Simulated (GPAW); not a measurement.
Runs of GPAW 26.7.0 on AgAu. The structure is hexagonal, space group P-6m2 (No. 187). Conventional cell: a = 2.935 Å, b = 2.935 Å, c = 4.697 Å, α = 90.00°, β = 90.00°, γ = 120.00°. Au (site symmetry -6m2) has 6 Ag at 2.90 Å and 6 Au at 2.94 Å as nearest neighbours. Ag (site symmetry -6m2) has 6 Au at 2.90 Å and 6 Ag at 2.94 Å as nearest neighbours. The cell comes from a database or a generator and needn't be the stable form of this composition.

| task | level | potentials or basis | k mesh | cutoff (eV) | band path | band points | eta | response ecut | scissors | gap on the mesh (eV) | pressure (GPa) | V0 of scaled cells (Å³/atom) | B0 (GPa) |
| --- | --- | --- | --- | --- | --- | --- | --- | --- | --- | --- | --- | --- | --- |
| equation of state | LDA | the program's PAW data sets (release 1.2.1) made for this functional, pw | 8 × 8 × 5 | 600 | - | - | - | - | - | - | - | (a) | 160 |
| band structure | LDA | the program's PAW data sets (release 1.2.1) made for this functional, pw | 8 × 8 × 5 | 600 | GMKGALHA,LM,KH | 100 | - | - | - | - | -7.8 | - | - |
| optical spectrum | LDA | the program's PAW data sets (release 1.2.1) made for this functional, pw | 8 × 8 × 5 | 500 | - | - | 0.1 eV | 50 eV | 0 eV | none | - | - | - |
| band structure | PBEsol | PAW data sets generated in the run's folder for this functional, pw | 8 × 8 × 5 | 600 | GMKGALHA,LM,KH | 100 | - | - | - | - | -3.5 | - | - |
| equation of state | PBEsol | PAW data sets generated in the run's folder for this functional, pw | 10 × 10 × 6 | 600 | - | - | - | - | - | - | - | 17.02 | 140 |
| single point | PBEsol | PAW data sets generated in the run's folder for this functional, pw | 10 × 10 × 6 | 600 | - | - | - | - | - | none | (b) | - | - |

Alike in all rows: no spin polarisation; cell as given; smearing fermi-dirac 0.05 eV.

Problem. Estimate the missing entries.

Solution. (a) 16.55; (b) -3.8.

Caveats: with these Cu and Au data sets, volumes or pressures lay over 1.5 % or 2 GPa off other programs in two to four cells of ten (some runs); the cell was scaled at fixed shape and fractional positions, which overstates the stiffness of a crystal with free parameters, most of all of layers and chains (some runs); the intraband term hangs on this k mesh (some runs); the long-wavelength limit can be off by several per cent where d states take part (some runs).

A k mesh can miss the band edges, and the runs leave out spin-orbit coupling on Ag, Au.

A gap of «none» marks a metal or a gap under the smearing width.

Not every run made on this cell is shown here.

Time and hardware: 6 timed runs behind this (inputs of 2 atoms) took 30 s to 3.9 min of wall time each (median 61 s), on one thread of various Arm Neoverse and Intel Xeon processors. Of these: LDA band structure, 30 s; PBEsol single point, 34 s; PBEsol band structure, 52 s; LDA equation of state, 70 s; PBEsol equation of state, 3.4 min. The times give a sense of scale, and aren't a controlled comparison. The hosts were shared, so the times are rough.
